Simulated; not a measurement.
All numbers below come from DFT PBE, scalar-relativistic, plane waves, PAW. All cells share a 420 eV cutoff and Γ-centred k meshes spaced at most about 0.3 Å⁻¹ (about 0.25 or finer for metals, 2π included). No spin polarisation.

Each guess is relaxed in cell and atoms at zero pressure, on a coarse mesh first where it starts far from rest and then on a converged one. The steps can't lower the symmetry of the start, but it can rise. Energies are static (0 K, no zero-point motion).

Two unrelaxed guesses for Al4W:

A.

```yaml
crystal:
  lattice:
    - [-2.16953, 2.16953, 3.97475]
    - [2.16953, -2.16953, 3.97475]
    - [2.16953, 2.16953, -3.97475]
  atoms:
    - { symbol: Al, position: [0.74815, 0.74815, 0.00000] }
    - { symbol: Al, position: [0.50000, 0.00000, 0.50000] }
    - { symbol: Al, position: [0.00000, 0.50000, 0.50000] }
    - { symbol: Al, position: [0.25185, 0.25185, 0.00000] }
    - { symbol: W, position: [0.00000, 0.00000, 0.00000] }
```

B.

```yaml
crystal:
  lattice:
    - [0.00000, 3.49711, 3.49711]
    - [3.49711, 0.00000, 3.49711]
    - [3.49711, 3.49711, 0.00000]
  atoms:
    - { symbol: Al, position: [0.63001, 0.63001, 0.63001] }
    - { symbol: Al, position: [0.63001, 0.63001, 0.10996] }
    - { symbol: Al, position: [0.63001, 0.10996, 0.63001] }
    - { symbol: Al, position: [0.10996, 0.63001, 0.63001] }
    - { symbol: W, position: [0.25000, 0.25000, 0.25000] }
```

Question: Which guess leads to the lower structure, and by how much?

Answer: B ends lower, by 159 meV/atom. A: I4/mmm at 15.0 Å³/atom → I4/mmm at 20.2 Å³/atom; B: F-43m at 17.1 Å³/atom → F-43m at 18.6 Å³/atom. Counting all near atoms (those within 1.25 times the shortest distance at each site; a plus sign parts nearer from farther groups; a slash parts the counts of unlike sites), the end of A has Al 1+4/2+4, W 6 and the end of B has Al 6+3, W 12. End of A. Conventional cell: a = 4.875 Å, c = 8.480 Å. Around Al on a site of symmetry 4mm lies 1 W at 2.57 Å; around Al on a site of symmetry mmm lie 2 W at 2.44 Å; W is surrounded by 6 Al at 2.44–2.57 Å. End of B. Conventional cell: a = 7.189 Å. Al is surrounded by 6 Al at 2.54 Å and 3 W at 2.98 Å; around W lie 12 Al at 2.98 Å.

Ends held by symmetry can be saddle points. Neither end is the lowest form computed: that has space group Cm (No. 8), is reached from a Materials Project cell and lies 0.65 eV/atom below the better end. Even the lowest of the cells shown lies +0.50 eV/atom against the elements. Spin–orbit coupling, which can matter for W, is left out. Some types were kept out of the candidates beforehand, so the set may lack a known form.
